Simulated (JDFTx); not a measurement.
Here is a JDFTx 1.7.0 (patched build) calculation.

The input HfS2.in:

```
lattice \
    3.6396641800    -1.8198320900     0.0000000000 \
    0.0000000000     3.1520416411     0.0000000000 \
    0.0000000000     0.0000000000     6.0555624700
latt-scale 1.889726124626 1.889726124626 1.889726124626
coords-type Lattice
ion Hf     0.0000000000     0.0000000000     0.0000000000 1
ion S      0.3333333333     0.6666666667     0.2360479500 1
ion S      0.6666666667     0.3333333333     0.7639520500 1

ion-species pseudo/Hf.upf
ion-species pseudo/S.upf
elec-cutoff 29 232
elec-ex-corr lda-PW
kpoint-folding 8 8 5
elec-smearing Fermi 0.0018374661
elec-n-bands 18
electronic-SCF nIterations 100 energyDiffThreshold 1e-09
electronic-minimize nIterations 30 energyDiffThreshold 1e-7
converge-empty-states yes
forces-output-coords Cartesian

dump-name run.$VAR
dump End Ecomponents EigStats BandEigs Kpoints Forces Stress ElecDensity
```

Potentials or basis: PseudoDojo-SR-LDA-0.4.1-standard with smoothed tails.

Launch:

```console
$ jdftx -c 1 -i HfS2.in -o HfS2.out
```

Q: Estimate the Loewdin charges.

A: Hf +0.71; S -0.29 e.

Q: What does it give for the band gap on the k mesh?

A: 1.07 eV, indirect (least direct gap 1.78 eV).

Q: What does it give for the largest force?

A: 0.302 eV/Å.

Q: Estimate the pressure.

A: -4.6 GPa.

Stress tensor (GPa, compression positive):
```
-5.20  0.00  0.00
 0.00 -5.20  0.00
 0.00  0.00 -3.37
```

Caveat: spin-orbit coupling is left out, which moves the levels of the heavy elements; an odd mesh through Γ misses points on the zone boundary, where band edges often lie.

The gap isn't set beside the measured one, since this odd mesh misses points on the zone boundary.

The LDA single point behind this (3 atoms in its input) took 2.7 min of wall time on one thread of Arm Neoverse V1. The host was shared, so the time is rough.
